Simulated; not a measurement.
## MgO: the effect of functional

MgO:

```
Mg O
1.0
     2.99564    0.00000    0.00000
    -1.49782    2.59430    0.00000
     0.00000    0.00000    2.73224
Mg O
1 1
Direct
  0.00000 0.00000 0.00000
  0.33333 0.66667 0.50000
```

Measurements of this composition are mostly on another form, of space group No. 225.

The cell isn't the ideal one: volume scaled by 1.06.

Alike in all runs:

* Program: an electronic-structure code
* Task: single point
* Potentials or basis: all-electron LAPW, scalar-relativistic
* Basis error allowed: 0.001 eV/atom
* k mesh: 10 × 10 × 10
* Occupations: fermi-dirac, width 0.05 eV
* Spin: no spin polarisation

| functional | cutoff | gap on the mesh (eV) | pressure (GPa) |
| --- | --- | --- | --- |
| LDA | 282 eV (chosen from the basis error) | 2.54 | -15.3 |
| PBEsol | 282 eV (chosen from the basis error) | ? | ? |
| r2SCAN | 283 eV (chosen from the basis error) | 3.36 | -12.1 |

Question: What does the run with functional PBEsol give?

Answer: gap on the mesh 2.52 eV; pressure -10.5 GPa.

A k mesh can miss the band edges.

Runs at the PBE level aren't shown here.

Wall time of the runs with 2 atoms in the input: LDA single point, 6.9 s; PBEsol single point, 7.3 s; r2SCAN single point, 8.7 s. They ran on one thread of Intel Xeon Platinum 8488C (Sapphire Rapids). The times give a sense of scale, and aren't a controlled comparison. The hosts were shared with other jobs. The program was a development build.
